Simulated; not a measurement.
Crystal: Sb.

```
CELL_PARAMETERS angstrom
3.16000 0.00000 0.00000
0.00000 3.16000 0.00000
0.00000 0.00000 3.16000
ATOMIC_POSITIONS crystal
Sb 0.00000 0.00000 0.00000
```

This isn't the form of Sb at room conditions, which is rhombohedral.

* Program: an electronic-structure code
* Task: relaxation of cell and atoms
* Functional: RPBE
* Dispersion: D3(BJ)+ATM
* Potentials or basis: PseudoDojo stringent
* Cutoff: 1361 eV
* Density cutoff: 12245 eV
* k mesh: 6 × 6 × 6
* Occupations: methfessel-paxton, width 0.1 eV
* Spin: spin-orbit coupling, no magnetisation

At the start: pressure -15.9 GPa; volume 31.55 Å³/atom.

Problem. Where does the relaxation end?

Solution. Over 6 steps the energy falls by 540.5 meV/atom and the volume is 23.33 Å³/atom (-26.1 %); space group Pm-3m (No. 221, to 0.05 Å).

Step by step:
```csv
step,energy change (eV),largest force (eV/Å),pressure (GPa),volume (Å³)
1,0.0000,0.0000,-15.94,31.55
2,-0.3611,0.0000,-12.09,27.58
3,-0.4572,0.0000,13.80,21.17
4,-0.5359,0.0000,-2.35,23.95
5,-0.5403,0.0000,-0.58,23.48
6,-0.5405,0.0000,0.04,23.33
```

Final structure:
```
Sb
1.0
     2.85745    0.00000    0.00000
     0.00000    2.85745    0.00000
     0.00000    0.00000    2.85745
Sb
1
Direct
  0.00000 0.00000 0.00000
```

Caveat: the potentials were made for another functional, which shifts forces and pressure; the volume moved by over 15 %; the thresholds are loose for stress.

The run behind this needed 32 s of wall time on 2 threads of Arm Neoverse V1. The host was shared with other jobs. The program was a development build.
